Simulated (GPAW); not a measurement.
A calculation with GPAW 26.7.0 of NbB2 (native input, structure from a POSCAR):

File run.py:

```python
from ase.io import read
from gpaw import PW
from gpaw.dft import DFT

atoms = read('POSCAR')

dft = DFT(atoms,
          mode=PW(800),
          xc='PBE',
          kpts={'size': (10, 10, 8), 'gamma': True},
          occupations={'name': 'fermi-dirac', 'width': 0.05},
          nbands=21,
          convergence={'density': 1e-05, 'energy': 1e-05},
          maxiter=150,
          txt='gpaw.txt')
print(f'Energy: {dft.calculate_energy():.6f} eV')
print('Forces (eV/A):')
print(dft.calculate_forces().round(4))
print('Stress (eV/A^3):', dft.calculate_stress().round(6))
dft.write_gpw_file('gs.gpw')
```

File POSCAR:

```
NbB2
1.0
    3.0860000000      0.0000000000      0.0000000000
   -1.5430000000      2.6725543961      0.0000000000
    0.0000000000      0.0000000000      3.3060000000
Nb B
1 2
Direct
    0.0000000000      0.0000000000      0.0000000000
    0.6666666667      0.3333333333      0.5000000000
    0.3333333333      0.6666666667      0.5000000000
```

Potentials or basis: GPAW PAW data sets (gpaw-data 1.2.1), pw.

Run with:

```bash
$ OMP_NUM_THREADS=1 python run.py
```

Write the same calculation in another form: ASE script, structure typed inline.

As run:

The input run.py:

```python
from ase import Atoms
from ase.dft.bandgap import bandgap
from ase.io import write
from ase.units import Bohr, GPa
from gpaw import GPAW, PW
from gpaw.elf import elf_from_dft_calculation

atoms = Atoms(['Nb', 'B', 'B'],
              cell=[[3.086, 0.0, 0.0],
                    [-1.543, 2.6725543961, 0.0],
                    [0.0, 0.0, 3.306]],
              scaled_positions=[[0.0, 0.0, 0.0],
                                [0.6666666667, 0.3333333333, 0.5],
                                [0.3333333333, 0.6666666667, 0.5]],
              pbc=True)

calc = GPAW(mode=PW(800),
            xc='PBE',
            kpts={'size': (10, 10, 8), 'gamma': True},
            occupations={'name': 'fermi-dirac', 'width': 0.05},
            nbands=21,
            convergence={'density': 1e-05, 'energy': 1e-05},
            maxiter=150,
            txt='gpaw.txt')
atoms.calc = calc
energy = atoms.get_potential_energy()
forces = atoms.get_forces()
stress = atoms.get_stress()
calc.write('gs.gpw')
write('result.traj', atoms)
print(f'Energy: {energy:.6f} eV')
print('Forces (eV/A):')
print(forces.round(4))
print('Stress (GPa):', (stress / GPa).round(3))
print('Fermi level:', round(calc.get_fermi_level(), 4), 'eV')
print(f'Gap: {bandgap(calc)[0]:.4f} eV, direct: {bandgap(calc, direct=True)[0]:.4f} eV')

# fields on the real-space grid
write('density.cube', atoms, data=calc.get_pseudo_density() * Bohr**3)
write('potential.cube', atoms, data=calc.get_electrostatic_potential())
write('elf.cube', atoms, data=elf_from_dft_calculation(calc).data)
```

Potentials or basis: GPAW PAW data sets (gpaw-data 1.2.1), pw.

Command:

```sh
$ OMP_NUM_THREADS=1 python run.py
```

Both were run:

|  | native input, structure from a POSCAR | ASE script, structure typed inline |
| --- | --- | --- |
| Pressure | 5.2 GPa | 5.2 GPa |
| Band gap on the k mesh | none (metal or under the smearing width) | none (metal or under the smearing width) |

Keys that steer only the numerical path or the files written may differ.

Of two timed runs behind this (PBE single point; inputs of 3 atoms), the shorter took 45 s of wall time and the longer 73 s, on one thread of Arm Neoverse N1 or Arm Neoverse V1. The hosts were shared with other jobs.
